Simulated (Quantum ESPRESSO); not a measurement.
# Te2Pd (Merenskyite) under changes of volume

One of the cells (24.111 Å³/atom); the others are scaled copies at fixed shape and fractional positions:

```
Te Pd
1.0
     4.03650    0.00000    0.00000
    -2.01825    3.49571    0.00000
     0.00000    0.00000    5.12620
Te Pd
2 1
Direct
  0.66667 0.33333 0.75000
  0.33333 0.66667 0.25000
  0.00000 0.00000 0.00000
```

* Program: Quantum ESPRESSO 7.5
* Functional: LDA
* Potentials or basis: GBRV 1.5 LDA
* Cutoff: 612 eV
* Density cutoff: 4898 eV
* k mesh: 8 × 8 × 5
* Occupations: fermi-dirac, width 0.05 eV
* Spin: no spin polarisation

| volume (Å³/atom) | energy over the lowest point (meV/atom) | pressure (GPa) |
| --- | --- | --- |
| 22.664 | ? | ? |
| 23.147 | 25.52 | 6.3 |
| 23.629 | 10.05 | 3.8 |
| 24.111 | 1.80 | 1.5 |
| 24.593 | 0.00 | -0.5 |
| 25.075 | 3.91 | -2.3 |
| 25.558 | 12.93 | -3.9 |

Question: What does the run at 22.664 Å³/atom give?

Answer: Energy over the lowest point 49.15 meV/atom; pressure 9.2 GPa.

Worked out: A Birch-Murnaghan fit of order 3 (a polynomial in V^(-2/3)) to the other rows has its minimum at 24.50 Å³/atom with B0 = V·E''(V) = 99 GPa and B' = 5.0 at fixed shape and positions, which overstates the stiffness. It gives 49.20 meV/atom at 22.664 Å³/atom, against the run's 49.15, and -dE/dV = 9.3 GPa, against 9.2.

Energies are extrapolated to zero smearing.

Timing: 7 timed runs behind this (LDA single point; inputs of 3 atoms) took 18 to 27 s of wall time each (median 24 s), on 2 MPI ranks of Arm Neoverse V2. Launch command: `OMP_NUM_THREADS=1 mpirun -n 2 pw.x -nk 2 -in pw.in > pw.out`. The hosts were shared with other jobs.
